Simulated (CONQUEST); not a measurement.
**ZrAs2 under changes of volume**

One of the cells (18.873 Å³/atom); the others are scaled copies at fixed shape and fractional positions:

```
CELL_PARAMETERS angstrom
3.68900 0.00000 0.00000
0.00000 6.80100 0.00000
0.00000 0.00000 9.02700
ATOMIC_POSITIONS crystal
Zr 0.75000 0.27500 0.34100
Zr 0.25000 0.72500 0.65900
Zr 0.25000 0.22500 0.84100
Zr 0.75000 0.77500 0.15900
As 0.75000 0.37800 0.04100
As 0.25000 0.62200 0.95900
As 0.25000 0.12200 0.54100
As 0.75000 0.87800 0.45900
As 0.75000 0.41900 0.64800
As 0.25000 0.58100 0.35200
As 0.25000 0.08100 0.14800
As 0.75000 0.91900 0.85200
```

| Item | Value |
| --- | --- |
| Program | CONQUEST 1.3 |
| Functional | PBE |
| Potentials or basis | PseudoDojo NC PBE, DZP, grid of 36 × 64 × 96 points |
| k mesh | 7 × 4 × 3 |
| Occupations | fermi-dirac, width 0.05 eV |
| Spin | no spin polarisation |

```tsv
volume (Å³/atom)	energy over the lowest point (meV/atom)	pressure (GPa)	largest force (eV/Å)
17.741	77.78	14.1	0.550
18.118	48.82	10.7	0.516
18.496	?	?	?
18.873	12.25	5.2	0.455
19.251	3.32	2.5	0.430
19.628	0.00	0.3	0.400
20.006	1.70	-1.8	0.371
```

Problem. What does the run at 18.496 Å³/atom give?

Solution. Energy over the lowest point 27.37 meV/atom; pressure 7.7 GPa; largest force 0.485 eV/Å.

Worked out: A Birch-Murnaghan fit of order 3 (a polynomial in V^(-2/3)) to the other rows has its minimum at 19.68 Å³/atom with B0 = V·E''(V) = 110 GPa and B' = 3.8 at fixed shape and positions, which overstates the stiffness. It gives 27.17 meV/atom at 18.496 Å³/atom, against the run's 27.37, and -dE/dV = 7.7 GPa, against 7.7.

Energies are extrapolated to zero smearing.

Caveats: the basis of atomic orbitals isn't converged, which shifts pressures, moduli and gaps.

Cost: 7 timed runs behind this (PBE equation of state) took 2.9 to 3.1 min of wall time each (median 2.9 min), on one thread of AMD EPYC 9B14 (Zen 4). Launch command: `OMP_NUM_THREADS=1 Conquest`. The hosts were shared with other jobs, which can slow a run.
